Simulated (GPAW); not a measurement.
Runs of GPAW 26.7.0 on GaP. Symmetry: P6_3mc, No. 186, hexagonal system. The conventional cell has a = 3.842 Å, b = 3.842 Å, c = 6.333 Å, α = 90.00°, β = 90.00°, γ = 120.00°. Around Ga (site symmetry 3m) lie 4 P at 2.36 to 2.37 Å. Around P (site symmetry 3m) lie 4 Ga at 2.36 to 2.37 Å. Measurements of this composition are mostly on another form, of space group No. 216.

```csv
task,level,potentials or basis,k mesh,cutoff (eV),smearing,maxiter,eps inf used,exx fraction,response ecut,response k mesh,grid spacing,other keys,mesh quality,gap on the mesh (eV),pressure (GPa)
hybrid scf,PBE-EpsX,"GPAW PAW data sets (gpaw-data 1.2.1), pw",4 × 4 × 2,450,fermi-dirac 0.001 eV,40,9.131,0.11,-,-,-,-,coarse,(b),-
one-shot levels on a semilocal density,r2SCAN,"GPAW PAW data sets (gpaw-data 1.2.1), pw",5 × 5 × 3,450,fermi-dirac 0.05 eV,80,9.131,-,-,-,-,"several, not listed",coarse,(a),-
single point,PBE,"GPAW PAW data sets (gpaw-data 1.2.1), pw",7 × 7 × 4,450,fermi-dirac 0.05 eV,80,-,-,-,-,-,-,not flagged,1.41,4.6
hybrid scf,r2SCAN-EpsX,"GPAW PAW data sets (gpaw-data 1.2.1), pw",4 × 4 × 2,450,fermi-dirac 0.001 eV,40,9.131,0.11,-,-,-,-,coarse,2.35,-
dielectric tensor,PBE,"GPAW PAW data sets (gpaw-data 1.2.1), pw",7 × 7 × 4,450,fermi-dirac 0.001 eV,150,-,-,80 eV,20 × 20 × 11,-,-,not flagged,1.41,-
single point,LDA,"the program's PAW data sets (release 1.2.1) made for this functional, pw",7 × 7 × 4,500,fermi-dirac 0.05 eV,80,-,-,-,-,-,-,not flagged,1.25,-0.8
```

Alike in all rows: no spin polarisation; cell as given.

Problem. Fill in the values left out.

Solution. (a) 1.78; (b) 2.05.

Caveats: some runs use coarse meshes; an odd mesh through Γ misses points on the zone boundary, where band edges often lie (some runs); the PAW data sets were made with another functional, which shifts forces and pressure a little (some runs); the cutoff is short for stress and forces, so pressures can be off by a GPa or more (some runs); energy and the plain gap are those of the semilocal run (some runs); the hybrids' values are one shot on its orbitals and mesh (some runs); exact exchange converges slowly with the k mesh, and this mesh is small (some runs).

A k mesh can miss the band edges, and the runs leave out spin-orbit coupling on Ga.

Time and hardware: 6 timed runs behind this (inputs of 4 atoms) took 11 s to 13 min of wall time each (median 6.9 min), on one thread of Arm Neoverse V2. Among them: PBE single point, 11 s; LDA single point, 13 s. This isn't a like-for-like benchmark. The hosts were shared, so the times are rough.
